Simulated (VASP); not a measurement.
## ZrB under changes of volume

One of the cells (14.133 Å³/atom); the others are scaled copies at fixed shape and fractional positions:

```xyz
2
Lattice="0.0000 2.4177 2.4177 2.4177 0.0000 2.4177 2.4177 2.4177 0.0000" Properties=species:S:1:pos:R:3 pbc="T T T"
Zr    0.0000    0.0000    0.0000
B     2.4177    2.4177    2.4177
```

- Program: VASP 6.6.1
- Functional: LDA
- Potentials or basis: VASP PAW LDA potentials, release 64 (Zr_sv, B)
- Cutoff: 520 eV
- k mesh: 8 × 8 × 8
- Occupations: fermi-dirac, width 0.05 eV
- Spin: no spin polarisation

```tsv
volume (Å³/atom)	energy over the lowest point (meV/atom)	pressure (GPa)
13.568	13.43	7.7
13.850	3.25	3.6
14.133	0.00	-0.1
14.416	?	?
14.698	11.69	-6.5
```

Task: What does the run at 14.416 Å³/atom give?

Result: Energy over the lowest point 3.01 meV/atom; pressure -3.5 GPa.

Worked out: A Birch-Murnaghan fit of order 2 (a polynomial in V^(-2/3)) to the other rows has its minimum at 14.13 Å³/atom with B0 = V·E''(V) = 178 GPa. It gives 3.02 meV/atom at 14.416 Å³/atom, against the run's 3.01, and -dE/dV = -3.4 GPa, against -3.5.

Energies are extrapolated to zero smearing.

Time and hardware: 5 timed runs behind this (LDA equation of state; inputs of 2 atoms) needed 14 to 17 s of wall time each (median 16 s), on one MPI rank of Intel Xeon Platinum 8488C (Sapphire Rapids). Launch command: `mpirun -np 1 vasp_std > vasp.out`. The hosts were shared with other jobs, which can slow a run.
